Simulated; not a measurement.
# NaSnN, a database entry at a rescaled volume

```
CELL_PARAMETERS angstrom
1.67352 2.89862 0.00000
-1.67352 2.89862 0.00000
0.00000 0.00000 10.94566
ATOMIC_POSITIONS crystal
Sn 0.00000 0.00000 0.00004
Sn 0.00000 0.00000 0.50004
Na 0.33330 0.33340 0.24660
Na 0.66660 0.66670 0.74660
N 0.66670 0.66660 0.09800
N 0.33340 0.33330 0.59800
```

The numbers come from plane-wave PAW DFT: PBE, no spin polarisation, 420 eV, 9×9×3 Γ-centred k points, fermi-dirac occupations (width 0.1 eV). Nothing was relaxed.

Problem. Is the cell too large or too small?

Solution. The pressure is 1.1 GPa (compression positive), so with the atoms held at these fractions the cell would first expand.

Problem. What is the character of the valence top and the conduction bottom?

Solution. Within 0.7 eV of the edges, the states project mainly on N p (46 %), Sn p (32 %) and Sn s (14 %) below the gap and on Sn p (39 %) and N p (25 %) above it.

Problem. What is the formation energy?

Solution. -0.07 eV an atom against the elements' usual phases (free molecules for gases, crystals otherwise, with no correction for O₂ or N₂), so it is bound against them; other compounds may still compete. Relaxing would lower it.

Problem. Describe some of the short contacts.

Solution. Sn–N at 2.21 Å: least valence density 0.56 e/Å³ and ELF 0.33 there. Na–N at 2.53 Å: least valence density 0.11 e/Å³ and ELF 0.03 there, a closed-shell (ionic or weak) contact. Both are smooth PAW fields, read partly inside the augmentation spheres.

Problem. Which atom feels the largest force, and which way?

Solution. The largest is on N5 (and as large on other atoms): 0.15 eV/Å, components (0.00, 0.00, 0.15). It makes 119° with the line to a nearest neighbour, Sn1 at 2.21 Å.

Problem. What is the band gap?

Solution. The gap is 0.99 eV, indirect (the least direct gap found is 1.29 eV).

Problem. How is the charge shared?

Solution. Bader charges in e: Na +0.80, Sn +0.77, N -1.57. In the mean Na gives up most and N takes most.

Origin: a database entry at a rescaled volume. Caveats: no spin-orbit coupling, which can shift this gap by tenths of an eV.

Run time: the run behind this (6 atoms in its input) took 39 s on one thread (processor not recorded). The program was a development build.
